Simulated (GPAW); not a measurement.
# Mo2C (P-3m1) in GPAW: single point with LDA

Aim: the single point of Mo2C with LDA.

Everything below comes from runs of GPAW 26.7.0. Logs are shortened: lines on timing, memory, paths and dates and some standing lists are left out, and cuts for length are marked. The log counts tension as positive stress, the text compression.

### Step 1. The structure

The structure is trigonal, space group P-3m1 (No. 164). Conventional cell: a = 3.056 Å, b = 3.056 Å, c = 4.639 Å, α = 90.00°, β = 90.00°, γ = 120.00°. Mo (site symmetry 3m) is surrounded by 3 C at 2.11 Å. C (site symmetry -3m) has 6 Mo at 2.11 Å as nearest neighbours.

The cell comes from a database or a generator and needn't be the stable form of this composition.

### Step 2. Single point, LDA

Input file run.py:

```python
from ase import Atoms
from ase.dft.bandgap import bandgap
from ase.io import write
from ase.units import GPa
from gpaw import GPAW, PW

atoms = Atoms(['Mo', 'Mo', 'C'],
              cell=[[3.0560497016, 0.0, 0.0],
                    [-1.5280248508, 2.6466166768, 0.0],
                    [0.0, 0.0, 4.63895685]],
              scaled_positions=[[0.6666666667, 0.3333333333, 0.75023157],
                                [0.3333333333, 0.6666666667, 0.24976843],
                                [0.0, 0.0, 0.5]],
              pbc=True)

calc = GPAW(mode=PW(600),
            xc='LDA',
            kpts={'size': (8, 8, 5), 'gamma': True},
            occupations={'name': 'fermi-dirac', 'width': 0.05},
            nbands=30,
            maxiter=120,
            txt='gpaw.txt')
atoms.calc = calc
energy = atoms.get_potential_energy()
forces = atoms.get_forces()
stress = atoms.get_stress()
calc.write('gs.gpw')
write('result.traj', atoms)
print(f'Energy: {energy:.6f} eV')
print('Forces (eV/A):')
print(forces.round(4))
print('Stress (GPa):', (stress / GPa).round(3))
print('Fermi level:', round(calc.get_fermi_level(), 4), 'eV')
print(f'Gap: {bandgap(calc)[0]:.4f} eV, direct: {bandgap(calc, direct=True)[0]:.4f} eV')
```

Potentials or basis: the program's PAW data sets (release 1.2.1) made for this functional, pw.

Run with:

```console
OMP_NUM_THREADS=1 python run.py
```

gpaw.txt:

```text
__  _  _
 | _ |_)|_||  |
 |__||  | ||/\| - 26.7.0

Input parameters:
  mode=PW(ecut=600.0),
  kpts=MonkhorstPack(size=(8, 8, 5), gamma=True),
  maxiter=120,
  nbands=30,
  occupations=Occupations(name='fermi-dirac', width=0.05),
  xc=XC(name='LDA')

Diagonalizing LCAO Hamiltonian
Converting LCAO to pw mode

            Mo

       C Mo

Atoms  # Å, Bohr magnetons
|   | symbol |         x |        y |        z |    initial magnetic moments |
|---|--------|-----------|----------|----------|-----------------------------|
| 0 |     Mo |  1.528025 | 0.882206 | 3.480292 | ( 0.0000,  0.0000,  0.0000) |
| 1 |     Mo | -0.000000 | 1.764411 | 1.158665 | ( 0.0000,  0.0000,  0.0000) |
| 2 |      C |  0.000000 | 0.000000 | 2.319478 | ( 0.0000,  0.0000,  0.0000) |

Unit cell  # Å
| periodic |         x |        y |        z |  lengths |     angles |
|----------|-----------|----------|----------|----------|------------|
|      yes |  3.056050 | 0.000000 | 0.000000 | 3.056050 |  90.000000 |
|      yes | -1.528025 | 2.646617 | 0.000000 | 3.056050 |  90.000000 |
|      yes |  0.000000 | 0.000000 | 4.638957 | 4.638957 | 120.000000 |

Number of symmetries: 12
Symmetry operations  # r_c * U_cc + t_c -> r_c
|    | kind |            matrix            |
|----|------|------------------------------|
|  0 |  σ   |  1, 1, 0,  0,-1, 0,  0, 0, 1 |
|  1 |  S6  |  1, 1, 0, -1, 0, 0,  0, 0,-1 |
|  2 |  E   |  1, 0, 0,  0, 1, 0,  0, 0, 1 |
|  3 |  C2  |  1, 0, 0, -1,-1, 0,  0, 0,-1 |
|  4 |  C2  |  0, 1, 0,  1, 0, 0,  0, 0,-1 |
|  5 |  C3  |  0, 1, 0, -1,-1, 0,  0, 0, 1 |
|  6 |  S6  |  0,-1, 0,  1, 1, 0,  0, 0,-1 |
|  7 |  σ   |  0,-1, 0, -1, 0, 0,  0, 0, 1 |
|  8 |  σ   | -1, 0, 0,  1, 1, 0,  0, 0, 1 |
|  9 |  i   | -1, 0, 0,  0,-1, 0,  0, 0,-1 |
| 10 |  C3  | -1,-1, 0,  1, 0, 0,  0, 0, 1 |
| 11 |  C2  | -1,-1, 0,  0, 1, 0,  0, 0,-1 |

BZ-sampling:
  Number of BZ points: 320
  Number of IBZ points: 40

  Monkhorst-Pack size: [8, 8, 5]
  Monkhorst-Pack shift: [0.0625, 0.0625, 0.0]

K-points  # in reciprocal-cell coordinates
|     |                                coordinates |     weight |
|-----|--------------------------------------------|------------|
|   0 | (  0.00000000,   0.00000000,   0.00000000) | 0.00312500 |
|   1 | (  0.00000000,   0.00000000,   0.20000000) | 0.00625000 |
|   2 | (  0.00000000,   0.00000000,   0.40000000) | 0.00625000 |
|   3 | (  0.12500000,   0.00000000,  -0.40000000) | 0.01875000 |
|   4 | (  0.12500000,   0.00000000,  -0.20000000) | 0.01875000 |
|   5 | (  0.12500000,   0.00000000,   0.00000000) | 0.01875000 |
|   6 | (  0.12500000,   0.00000000,   0.20000000) | 0.01875000 |
|   7 | (  0.12500000,   0.00000000,   0.40000000) | 0.01875000 |
|   8 | (  0.25000000,  -0.12500000,   0.00000000) | 0.01875000 |
|   9 | (  0.25000000,  -0.12500000,   0.20000000) | 0.03750000 |
| ... |                                            |            |
|  39 | (  0.50000000,   0.50000000,   0.40000000) | 0.01875000 |

Plane wave coefficients: 1266
Cutoff: 600.0 eV

Spin-components: 1 (collinear spins)
Bands:           30
Projectors:      17
Spin-degeneracy: 2
Datatype:        complex128

Parallelization:
  kpt:    1
  domain: 1
  band:   1

Density:
  Valence electrons: 32.0
  Components: 1
  Grid points: [18 18 27]
  Charge: 0.0  # |e|

Potential:
  Grid points: [18 18 27]

species:
  Mo:
    name:    Molybdenum
    Z:       42.0
    valence: 14
    core:    28
    charge:  0.0  # [|e|]
    compensation charges:
      type: gauss
      rc: 0.38  # [Å]
      lmax: 2
    cutoffs:
      filter: 2.16  # [Å]
      core: 1.42  # [Å]
    projectors
    | kind |    occ | energy [eV] | rcut [Å] |
    |------|--------|-------------|----------|
    |   4s |  2.000 |     -64.384 |    1.238 |
    |   5s |  1.000 |      -4.319 |    1.238 |
    |   4p |  6.000 |     -38.595 |    1.296 |
    |   5p |  0.000 |      -1.161 |    1.296 |
    |   4d |  5.000 |      -3.933 |    1.296 |
    |    d |        |      23.278 |    1.296 |

    Using partial waves for Mo as LCAO basis

  C:
    name:    Carbon
    Z:       6.0
    valence: 4
    core:    2
    charge:  0.0  # [|e|]
    compensation charges:
      type: gauss
      rc: 0.20  # [Å]
      lmax: 2
    cutoffs:
      filter: 1.14  # [Å]
      core: 1.14  # [Å]
    projectors
    | kind |    occ | energy [eV] | rcut [Å] |
    |------|--------|-------------|----------|
    |   2s |  2.000 |     -13.639 |    0.635 |
    |   2p |  2.000 |      -5.414 |    0.635 |
    |    s |        |      13.573 |    0.635 |
    |    p |        |      21.797 |    0.635 |
    |    d |        |       0.000 |    0.635 |

    Using partial waves for C as LCAO basis

Reference energy: -221058.428613  # eV

eigensolver:
  PPCG
  Converge bands: occupied
  niter=2

density mixing:
  MSR1-Mixer
  Pratt-step length: 0.05
  Maximum mixing coefficient: 0.75
  Old densities: 10
  SVD Regularization: 0.005
  Good broyden scale: 1.0
  Trust region scale: 1.0
  Backstep threshold: 4.0
  History deletion threshold: 6.0
  Fourier metric: weight=20.0, sigma=0.015

occupation numbers:
  Fermi-Dirac:
    width: 0.0500  # eV

poisson solver:
  ecut: 4800.0  # eV

xc functional:
  name: None

convergence criteria:
- Maximum [total energy] change in last 3 cyles: 0.0005 eV / valence electron
- Maximum integral of absolute [dens]ity change: 0.0001 electrons / valence electron
- Maximum integral of absolute [eigenst]ate change: 4e-08 eV^2 / valence electron
maximum number of iterations: 120

SCF iterations
|iter     | |      energy | eigst |  dens |
|---------|-|-------------|-------|-------|
|iter:   1| |  -40.278657 | +0.43 |       |
|iter:   2| |  -38.876791 | -1.37 | -0.87 |
|iter:   3| |  -35.579153 | -0.97 | -0.93 |
|iter:   4| |  -35.560101 | -2.68 | -1.76 |
|iter:   5| |  -35.557077 | -3.42 | -2.05 |
|iter:   6| |  -35.555576c| -4.12 | -2.38 |
|iter:   7| |  -35.555606c| -5.79 | -3.21 |
|iter:   8| |  -35.555608c| -7.45c| -3.95 |
|iter:   9| |  -35.555609c| -8.52c| -4.51c|

Converged in 9 steps
Energy contributions relative to reference atoms: (reference = -221058.428613)

Energy contributions:
  Kinetic:         -18.668065
  Coulomb:           7.138837
  Zero:             -0.508150
  External:          0.000000
  Xc:              -23.510735
  Entropy:          -0.014992
  Spinorbit:         0.000000
  ----------------------------
  Free energy:     -35.563104
  Extrapolated:    -35.555609

dipole moment: (-3.033290, -5.253812, 0.000002)  # |e|*Ang

Fermi level: 13.051
Eigenvalues  # (at kpt = [0.000, 0.000, 0.000])
| band index |      eig [eV] | occ [0-2] |
|------------|---------------|-----------|
|          0 |       -48.397 |     2.000 |
|        ... |               |           |
|         10 |         8.088 |     2.000 |
|         11 |         8.088 |     2.000 |
|         12 |        10.671 |     2.000 |
|         13 |        11.786 |     2.000 |
|         14 |        11.817 |     2.000 |
|         15 |        11.817 |     2.000 |
|         16 |        12.029 |     2.000 |
|         17 |        12.029 |     2.000 |
|         18 |        13.598 |     0.000 |
|         19 |        13.598 |     0.000 |
|         20 |        15.082 |     0.000 |
|         21 |        19.909 |     0.000 |
|         22 |        19.909 |     0.000 |
|         23 |        20.863 |     0.000 |
|         24 |        24.412 |     0.000 |
|         25 |        27.251 |     0.000 |
|        ... |               |           |
|         29 |        33.408 |     0.000 |

No gap
No difference between direct/indirect transitions

Forces  # eV/Ang
|        x |       y |        z |
|----------|---------|----------|
|  0.00000 | 0.00000 | -0.37767 |  # Mo   0
| -0.00000 | 0.00000 |  0.37767 |  # Mo   1
| -0.00000 | 0.00000 |  0.00000 |  # C    2

Stress tensor  # eV/Ang^3
|        x |        y |        z |
|----------|----------|----------|
| 0.071815 | 0.000000 | 0.000000 |
| 0.000000 | 0.071815 | 0.000000 |
| 0.000000 | 0.000000 | 0.080039 |

# Writing to gs.gpw (mode='')
```

stdout:

```text
Energy: -35.555609 eV
Forces (eV/A):
[[ 0.      0.     -0.3777]
 [-0.      0.      0.3777]
 [-0.      0.      0.    ]]
Stress (GPa): [11.506 11.506 12.824  0.     0.     0.   ]
Fermi level: 13.0509 eV
Gap: 0.0000 eV, direct: 0.0000 eV
```

It took 33 s on 1 thread of Arm Neoverse V1, shared host; peak memory 0.17 GiB.

What came out:

```yaml
Free_energy: -35.5631 eV
Pressure: -11.9 GPa
Largest_force: 0.378 eV/Å
Band_gap_on_the_k_mesh: none (metal or under the smearing width)
```

Forces in eV/Å, atoms in the order of the input:
```
Mo   0.000  0.000 -0.378
Mo   0.000  0.000  0.378
C    0.000  0.000  0.000
```

Stress tensor (GPa, compression positive):
```
-11.51   0.00   0.00
  0.00 -11.51   0.00
  0.00   0.00 -12.82
```

Levels at points of the mesh, in eV from the Fermi level:
| k point | band 13 | band 14 | band 15 | band 16 | band 17 | band 18 | band 19 | band 20 |
| --- | --- | --- | --- | --- | --- | --- | --- | --- |
| (0.00, 0.00, 0.00) | -2.38 | -1.26 | -1.23 | -1.23 | -1.02 | -1.02 | 0.55 | 0.55 |
| (0.50, 0.50, 0.00) | -4.74 | -2.60 | -1.22 | 1.13 | 1.98 | 2.49 | 2.54 | 2.81 |

Caveat: the cutoff is short for stress and forces, so pressures can be off by a GPa or more.
